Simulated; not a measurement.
Calculated S-33 NMR of the central transition for K2VCuS4

Cell: a computed structure from the Materials Project (it need not be an observed phase), taken as it stands.

```cif
data_structure
_symmetry_space_group_name_H-M 'P 1'
_symmetry_Int_Tables_number 1
_cell_length_a 5.4288
_cell_length_b 7.0994
_cell_length_c 11.8143
_cell_angle_alpha 84.960
_cell_angle_beta 76.717
_cell_angle_gamma 67.521
_cell_volume 409.48
loop_
_atom_site_label
_atom_site_type_symbol
_atom_site_fract_x
_atom_site_fract_y
_atom_site_fract_z
_atom_site_occupancy
K1 K 0.80693 0.75495 0.39381 1
K2 K 0.54884 0.25711 0.89392 1
K3 K 0.44084 0.74559 0.10770 1
K4 K 0.18866 0.25051 0.61108 1
V5 V 0.36684 0.25390 0.25300 1
V6 V 0.62937 0.74611 0.74627 1
Cu7 Cu 0.11876 0.75112 0.75393 1
Cu8 Cu 0.87098 0.25596 0.24752 1
S9 S 0.45381 0.45071 0.35733 1
S10 S 0.54865 0.54995 0.63875 1
S11 S 0.81333 0.93751 0.63950 1
S12 S 0.90570 0.55065 0.86034 1
S13 S 0.76635 0.05099 0.13966 1
S14 S 0.10790 0.44756 0.14106 1
S15 S 0.18544 0.05001 0.35784 1
S16 S 0.24176 0.93707 0.85945 1
```

Atom numbers follow the list; atoms alike are taken as one site, whose name carries the number of the first.

Method: Kohn–Sham DFT, PBE, plane waves and PAW, scalar-relativistic, 420 eV cutoff, Γ-centred 6×4×3 k-points, Fermi–Dirac smearing 0.02 eV.

S-33 has I = 3/2 and Q = -69.40 mb (Pyykkö 2018); at 18.8 T its Larmor frequency is ν₀ = 61.5 MHz. Only the quadrupole interaction is simulated: positions count from each site's isotropic chemical shift, and shift anisotropy, dipolar and J coupling are left out.

Problem. Simulate the second-order pattern (static powder, Gaussian broadening 10 kHz) of site S13 (1 V at 2.28 Å, 1 Cu at 2.31 Å, angle 73°).

Solution. The calculation gives C_Q = 8.41 MHz and η = 0.44, so ν_Q = 4.21 MHz and the centre of gravity lies at -498 ppm (-30.6 kHz).

offset (kHz), height and a bar:
```
   -151.7          0 
   -145.7          2 #
   -139.6         15 #####
   -133.5         35 ###########
   -127.5         43 #############
   -121.4         45 #############
   -115.4         46 ##############
   -109.3         48 ##############
   -103.2         50 ###############
    -97.2         52 ################
    -91.1         55 #################
    -85.1         58 #################
    -79.0         62 ###################
    -73.0         67 ####################
    -66.9         74 ######################
    -60.8         86 ##########################
    -54.8         99 ##############################
    -48.7         93 ############################
    -42.7         80 ########################
    -36.6         73 ######################
    -30.5         70 #####################
    -24.5         67 ####################
    -18.4         66 ####################
    -12.4         65 ####################
     -6.3         65 ####################
     -0.2         64 ###################
      5.8         58 #################
     11.9         55 #################
     17.9         59 ##################
     24.0         66 ####################
     30.0         82 #########################
     36.1        100 ##############################
     42.2         83 #########################
     48.2         56 #################
     54.3         47 ##############
     60.3         42 #############
     66.4         34 ##########
     72.5         14 ####
     78.5          2 #
     84.6          0
```

At S13 V_zz stands upright on the plane of its two bonds (within 2°).

The largest force is 1.3 eV/Å, so the atoms aren't at the calculated equilibrium and relaxing them would move these values.

The run behind this (16 atoms in its input) took 4.5 min of wall time on one thread of Arm Neoverse V1. Command: `dft run input.yaml --threads 1 --pin off --max-ram 2560MiB --backend cpu --events-out ev --progress --plain --runs-dir out`. The host was shared with other jobs. The program was a development build.
